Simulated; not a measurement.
**LaInO3: the band gap up the ladder of functionals**

An exercise on one series of results from a longer session: the logs are not shown, and one member is left open.

Program: an electronic-structure code. PAW datasets, plane waves. Computed at 0 K without zero-point motion; spin polarisation is off.

## The cell

The cell was relaxed beforehand with r2SCAN.

The symmetry is Pnma (No. 62, orthorhombic); conventional cell a = 5.950 Å, b = 8.250 Å, c = 5.735 Å, 14.08 Å³ an atom. Near La stand 6 O at 2.38–2.72 Å; near In stand 6 O at 2.16–2.18 Å; near O stand 2 In at 2.18 Å and 2 La at 2.38–2.50 Å; near O stand 2 In at 2.16–2.17 Å and 2 La at 2.40–2.72 Å.

Structure file:

```cif
data_structure
_symmetry_space_group_name_H-M 'P 1'
_symmetry_Int_Tables_number 1
_cell_length_a 5.9501
_cell_length_b 8.2498
_cell_length_c 5.7350
_cell_angle_alpha 90.000
_cell_angle_beta 90.000
_cell_angle_gamma 90.000
_cell_volume 281.52
loop_
_atom_site_label
_atom_site_type_symbol
_atom_site_fract_x
_atom_site_fract_y
_atom_site_fract_z
_atom_site_occupancy
La1 La 0.94664 0.25000 0.01547 1
La2 La 0.55336 0.75000 0.51547 1
La3 La 0.44664 0.25000 0.48453 1
La4 La 0.05336 0.75000 0.98453 1
In1 In 0.00000 0.00000 0.50000 1
In2 In 0.50000 0.00000 0.00000 1
In3 In 0.50000 0.50000 0.00000 1
In4 In 0.00000 0.50000 0.50000 1
O1 O 0.04484 0.25000 0.61291 1
O2 O 0.45516 0.75000 0.11291 1
O3 O 0.54484 0.25000 0.88709 1
O4 O 0.95516 0.75000 0.38709 1
O5 O 0.19830 0.05973 0.19601 1
O6 O 0.30170 0.94027 0.69601 1
O7 O 0.69830 0.44027 0.30399 1
O8 O 0.80170 0.55973 0.80399 1
O9 O 0.80170 0.94027 0.80399 1
O10 O 0.69830 0.05973 0.30399 1
O11 O 0.30170 0.55973 0.69601 1
O12 O 0.19830 0.44027 0.19601 1
```

Set-up of the first run:

The input, input.yaml:

```yaml
crystal:
  lattice:
    - [5.9500887362, 0.0, 0.0]
    - [0.0, 8.2498330821, 0.0]
    - [0.0, 0.0, 5.7350197401]
  atoms:
    - { symbol: La, position: [0.9466427541, 0.25, 0.0154660866] }
    - { symbol: La, position: [0.5533572459, 0.75, 0.5154660866] }
    - { symbol: La, position: [0.4466427541, 0.25, 0.4845339134] }
    - { symbol: La, position: [0.0533572459, 0.75, 0.9845339134] }
    - { symbol: In, position: [0.0, 0.0, 0.5] }
    - { symbol: In, position: [0.5, 0.0, 0.0] }
    - { symbol: In, position: [0.5, 0.5, 0.0] }
    - { symbol: In, position: [0.0, 0.5, 0.5] }
    - { symbol: O, position: [0.0448352891, 0.25, 0.6129108731] }
    - { symbol: O, position: [0.4551647109, 0.75, 0.1129108731] }
    - { symbol: O, position: [0.5448352891, 0.25, 0.8870891269] }
    - { symbol: O, position: [0.9551647109, 0.75, 0.3870891269] }
    - { symbol: O, position: [0.1983018502, 0.059727021, 0.1960129216] }
    - { symbol: O, position: [0.3016981498, 0.940272979, 0.6960129216] }
    - { symbol: O, position: [0.6983018502, 0.440272979, 0.3039870784] }
    - { symbol: O, position: [0.8016981498, 0.559727021, 0.8039870784] }
    - { symbol: O, position: [0.8016981498, 0.940272979, 0.8039870784] }
    - { symbol: O, position: [0.6983018502, 0.059727021, 0.3039870784] }
    - { symbol: O, position: [0.3016981498, 0.559727021, 0.6960129216] }
    - { symbol: O, position: [0.1983018502, 0.440272979, 0.1960129216] }
kpoints:
  mp_grid: { grid: [4, 4, 4] }
  band_path:
    path:
      - [[0.0, 0.0, 0.0], [0.5, 0.0, 0.0], [0.5, 0.5, 0.0], [0.0, 0.5, 0.0], [0.0, 0.0, 0.0], [0.0, 0.0, 0.5], [0.5, 0.0, 0.5], [0.5, 0.5, 0.5], [0.0, 0.5, 0.5], [0.0, 0.0, 0.5]]
      - [[0.5, 0.0, 0.0], [0.5, 0.0, 0.5]]
      - [[0.0, 0.5, 0.0], [0.0, 0.5, 0.5]]
      - [[0.5, 0.5, 0.0], [0.5, 0.5, 0.5]]
    npoints: 10
hamiltonian:
  xc: pbe
scf:
  occupations: { method: fermi_dirac, width: 0.02 }
  n_extra_bands: 9
output:
  forces: true
  stress: true
  eigenvalues: true
  write_density: true
  write_potential: true
  elf: true
  volumetric_format: npy
```

Steps of the session up to this table: Band structure with PBE; r2SCAN; HSE06 at the same geometry; PBE+SOC; Single point with PBE0.

One of the session's tables, all rows but one given; the rest of the session is left out.

```
  level  gap (eV)
    PBE      2.92
 r2SCAN      3.50
  HSE06      4.31
PBE+SOC         ?
   PBE0      5.03
```

**Question.** Estimate the row for PBE+SOC.

As computed: gap (eV): 2.91. In the column «gap (eV)» it is the lowest.

Meshes: PBE 4×4×4, r2SCAN 4×4×4, HSE06 4×2×4, PBE+SOC 4×4×4, PBE0 4×2×4

Limits of these values: Warnings in the runs' records: stress scf threshold loose, stress exchange threshold loose.

Cost: 5 timed runs behind this (inputs of 20 atoms) needed 15 s to 4.5 min of wall time each (median 24 s), on one NVIDIA H100 GPU, with 2 threads of AMD EPYC 7R13 (Zen 3). Among them: r2SCAN single point, 15 s; PBE band structure, 24 s; PBE0 single point, 3.4 min; HSE06 single point, 4.5 min. Each time covers all that its run computed. The hosts were shared, so the times are rough. The program was a development build.
